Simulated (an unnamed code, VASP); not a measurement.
**One calculation of Ag2O, two programs**

The input INCAR:

```
PREC = Accurate
ENCUT = 600
EDIFF = 1E-6
ISMEAR = -1
SIGMA = 0.05
LREAL = F
LASPH = T
NELM = 60
ALGO = Normal
ISIF = 3
LWAVE = F
LCHARG = F
GGA = PS
IBRION = 2
NSW = 40
EDIFFG = -0.005
PSTRESS = 0
```

KPOINTS

```
Automatic mesh
0
Gamma
  5 5 5
```

File POSCAR:

```
Ag2O
1.0
    4.7180000000      0.0000000000      0.0000000000
    0.0000000000      4.7180000000      0.0000000000
    0.0000000000      0.0000000000      4.7180000000
Ag O
4 2
Direct
    0.7500000000      0.2500000000      0.7500000000
    0.7500000000      0.7500000000      0.2500000000
    0.2500000000      0.7500000000      0.7500000000
    0.2500000000      0.2500000000      0.2500000000
    0.5000000000      0.5000000000      0.5000000000
    0.0000000000      0.0000000000      0.0000000000
```

The input input.yaml:

```yaml
crystal:
  lattice:
    - [4.718, 0.0, 0.0]
    - [0.0, 4.718, 0.0]
    - [0.0, 0.0, 4.718]
  atoms:
    - { symbol: Ag, position: [0.75, 0.25, 0.75] }
    - { symbol: Ag, position: [0.75, 0.75, 0.25] }
    - { symbol: Ag, position: [0.25, 0.75, 0.75] }
    - { symbol: Ag, position: [0.25, 0.25, 0.25] }
    - { symbol: O, position: [0.5, 0.5, 0.5] }
    - { symbol: O, position: [0.0, 0.0, 0.0] }
hamiltonian:
  xc: pbesol
  pseudopotentials: { kind: paw }
kpoints:
  mp_grid: { grid: [5, 5, 5] }
scf:
  occupations: { method: fermi_dirac, width: 0.05 }
output:
  forces: true
  stress: true
  eigenvalues: true
relax:
  f_tol: 0.01
  max_steps: 40
  cell: { stress_tol: 0.05 }
```

Alike in both runs: task relaxation of cell and atoms; functional PBEsol; k mesh 5 × 5 × 5; occupations fermi-dirac, width 0.05 eV; no spin polarisation.

|  | VASP | unnamed code |
| --- | --- | --- |
| version | VASP 6.6.1 | unnamed code |
| potentials or method | VASP PAW PBE potentials, release 64 (Ag, O) | unnamed-code PAW |
| plane-wave cutoff (eV) | 600 | 420 |
| valence electrons in the cell | 56 | 88 |

```tsv
	VASP	unnamed code	unnamed code less VASP
gap on the k mesh at the Fermi level, each at its own relaxed structure (eV)	none	none	-
relaxed volume (Å³/atom)	17.34	17.39	+0.049
relaxed cell length with the largest relative difference (Å)	4.703	4.707	+0.0044
```

A gap of «none» marks a metal or a gap that the smearing closes. The two sets of potentials don't hold the same shells in valence.

Caveats: the PAW data sets were made with another functional, which shifts forces and pressure a little (VASP); the plane-wave basis is chosen anew once the cell has moved, so the energies of steps on either side of that aren't comparable (unnamed code); the PAW data sets come from PBE, with cores solved anew for the run's functional, which leaves a small shift of forces and pressure (unnamed code).

Cost of the runs:

|  | VASP | unnamed code |
| --- | --- | --- |
| wall time | not given | 6.6 s |
| run on | 1 core | 2 threads |
| processor | Intel Xeon Platinum 8488C (Sapphire Rapids) | AMD EPYC 7R43 (Zen 3) |
| launch command | `mpirun -np 1 vasp_std > vasp.out` | `dft run input.yaml --threads 2 --pin off --max-ram 5632MiB --backend cpu --events-out ev --progress --plain --runs-dir out` |

Each run was timed once on a shared host, so it is rough. The unnamed code's time covers its whole relaxation, of 4 steps. The unnamed code was a development build.
